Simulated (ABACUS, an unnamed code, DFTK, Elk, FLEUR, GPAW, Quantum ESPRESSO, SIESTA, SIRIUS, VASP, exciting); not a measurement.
## YN: programs and potentials compared

```
Y N
1.0
     0.00000    2.43850    2.43850
     2.43850    0.00000    2.43850
     2.43850    2.43850    0.00000
Y N
1 1
Cartesian
  0.0000 0.0000 0.0000
  2.4385 2.4385 2.4385
```

Alike in all runs: task equation of state; functional PBE; k mesh 9 × 9 × 9; occupations fermi-dirac, width 0.05 eV; no spin polarisation; no spin-orbit coupling.

```csv
program and potentials,plane-wave cutoff (eV),notes,equilibrium volume (Å³/atom),bulk modulus (GPa)
"SIESTA, files PseudoDojo sr-pbe-0.4.1-standard, DZP (energy shift 0.003 Ry; two zetas on semicore shells)",-,atomic basis,14.91,157.0
"FLEUR, all-electron, FLAPW",-,-,14.76,159.5
"Elk, all-electron APW+lo, large basis",-,-,14.76,159.0
"unnamed code, unnamed-code PAW (earlier soft set)",420,-,14.76,159.2
"exciting, all-electron LAPW+lo, shipped species files, valence relativity iora*",-,-,14.77,159.2
"unnamed code, all-electron LAPW, scalar-relativistic",-,-,?,?
"SIRIUS, PseudoDojo 0.4.1 PBE standard (scalar relativistic)",1152,-,14.76,159.2
"ABACUS, PseudoDojo NC SR 0.4.1 PBE standard, plane waves",1143,-,14.76,159.3
"GPAW, GPAW PAW data sets (gpaw-data 1.2.1)",800,-,14.69,159.5
"DFTK, PseudoDojo SR PBE 0.4.1 standard (PBE)",1143,-,14.76,159.2
"Quantum ESPRESSO, SSSP 1.3 efficiency PBE",816,-,14.75,159.2
"VASP, PBE PAW files N, Y_sv, 520 eV",520,-,14.75,159.0
```

Question: Estimate from the other rows what the run with the unnamed code, all-electron LAPW, scalar-relativistic gave.

Answer: Equilibrium volume 14.76 Å³/atom; bulk modulus 159.1 GPa. The other rows, which needn't bracket it: equilibrium volume 14.69 to 14.91; bulk modulus 157.0 to 159.5.

Run times (inputs of 2 atoms): PBE equation of state in the unnamed code (2 runs), 7.6 to 42 s each on one thread. Each time covers all that its run computed. The hosts were shared with other jobs. The unnamed code was a development build. The version of Quantum ESPRESSO was 7.5.
